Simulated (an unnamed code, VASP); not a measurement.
**One calculation of CdO (Monteponite), two programs**

INCAR

```
PREC = Accurate
ENCUT = 600
EDIFF = 1E-7
ISMEAR = -1
SIGMA = 0.05
LREAL = F
LASPH = T
NELM = 80
ALGO = Normal
ISIF = 3
LWAVE = F
LCHARG = F
GGA = RP
IVDW = 13
IBRION = 2
NSW = 60
EDIFFG = -0.005
```

File KPOINTS:

```
regular mesh
0
Gamma
  10 10 10
```

POSCAR

```
CdO
1.0
    0.0000000000      2.3495000000      2.3495000000
    2.3495000000      0.0000000000      2.3495000000
    2.3495000000      2.3495000000      0.0000000000
Cd O
1 1
Direct
    0.0000000000      0.0000000000      0.0000000000
    0.5000000000      0.5000000000      0.5000000000
```

input.yaml

```yaml
crystal:
  lattice:
    - [0.0, 2.3495, 2.3495]
    - [2.3495, 0.0, 2.3495]
    - [2.3495, 2.3495, 0.0]
  atoms:
    - { symbol: Cd, position: [0.0, 0.0, 0.0] }
    - { symbol: O, position: [0.5, 0.5, 0.5] }
hamiltonian:
  xc: rpbe
  pseudopotentials: { kind: paw }
  dispersion: d4
kpoints:
  mp_grid: { grid: [10, 10, 10] }
scf:
  occupations: { method: fermi_dirac, width: 0.05 }
output:
  forces: true
  stress: true
  write_density: true
  write_potential: true
  elf: true
  volumetric_format: npy
relax:
  f_tol: 0.01
  max_steps: 40
  cell: { stress_tol: 0.05 }
```

Alike in both runs: task relaxation of cell and atoms; functional RPBE; dispersion D4; k mesh 10 × 10 × 10; occupations fermi-dirac, width 0.05 eV; no spin polarisation.

```csv
,VASP,unnamed code
version,VASP 6.6.1,unnamed code
potentials or method,"VASP PAW PBE potentials, release 64 (Cd, O)",unnamed-code PAW
plane-wave cutoff (eV),600,420
valence electrons in the cell,18,26
```

```csv
,VASP,unnamed code,unnamed code less VASP
"gap on the k mesh at the Fermi level, each at its own relaxed structure (eV)",none,none,-
relaxed volume (Å³/atom),13.40,13.29,-0.112
relaxed cell length with the largest relative difference (Å),3.359,3.350,-0.0094
energy change over the relaxation (meV/atom),-6,-3,+2.8
```

A gap of «none» marks a metal or a gap that the smearing closes. The two sets of potentials don't hold the same shells in valence.

Caveats: pairwise dispersion overbinds metals, which lowers pressure and volume; this crystal is a semiconductor, whose small gap the functional closes, so the metal is an error of the method; the PAW data sets were made with another functional, which shifts forces and pressure a little (VASP); the plane-wave basis is chosen anew once the cell has moved, so the energies of steps on either side of that aren't comparable (unnamed code); the pressure holds a Pulay correction of +0.5 GPa for the finite cutoff (unnamed code); the PAW data sets come from PBE, with cores solved anew for the run's functional, which leaves a small shift of forces and pressure (unnamed code). Zero-point motion and thermal expansion aren't in these numbers.

Time and hardware:

|  | VASP | unnamed code |
| --- | --- | --- |
| wall time | not given | 5.3 s |
| run on | 1 core | 2 threads |
| processor | Intel Xeon 6975P-C (Granite Rapids) | Arm Neoverse V1 |
| launch command | `mpirun -np 1 vasp_std > vasp.out` | `dft run input.yaml --threads 2 --pin off --max-ram 5632MiB --backend cpu --events-out ev --progress --plain --runs-dir out` |

Each time is that of a single run on a shared host, so it is rough. The unnamed code's time covers its whole relaxation, of 6 steps. The unnamed code was a development build. These times show the scale of the cost.
